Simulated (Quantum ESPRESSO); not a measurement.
PdRh:

```
Pd Rh
1.0
     1.37921    0.79629    4.49525
    -1.37921    0.79629    4.49525
     0.00000   -1.59258    4.49525
Pd Rh
1 1
Direct
  0.00000 0.00000 0.00000
  0.50000 0.50000 0.50000
```

The cell comes from a database or a generator and needn't be the stable form of this composition.

* Program: Quantum ESPRESSO 7.5
* Task: phonons
* Functional: PBE
* Potentials or basis: SG15 PBE 1.2
* Cutoff: 952 eV
* Density cutoff: 3810 eV
* k mesh: 9 × 9 × 9
* Occupations: cold, width 0.272 eV
* Spin: no spin polarisation
* Mixing beta: 0.5
* Most SCF iterations: 120
* SCF threshold: 4e-10 Ry

The cell and the atoms were relaxed first, to 14.66 Å³/atom (a = 4.750 Å, b = 4.750 Å, c = 4.750 Å, α = 33.64°, β = 33.64°, γ = 33.64°), and the response was taken there.

Problem. What is the highest optical frequency at the zone centre?

Solution. 228 cm⁻¹, a mode of symmetry A2u (IR).

Optical modes at Γ, degenerate ones joined:
```
cm⁻¹  components  symmetry  active in
 125           2        Eu         IR
 228           1       A2u         IR
```

Cost: the PBE phonon run behind this took 50 min of wall time on one thread of Arm Neoverse V2. The host was shared with other jobs, which can slow a run.
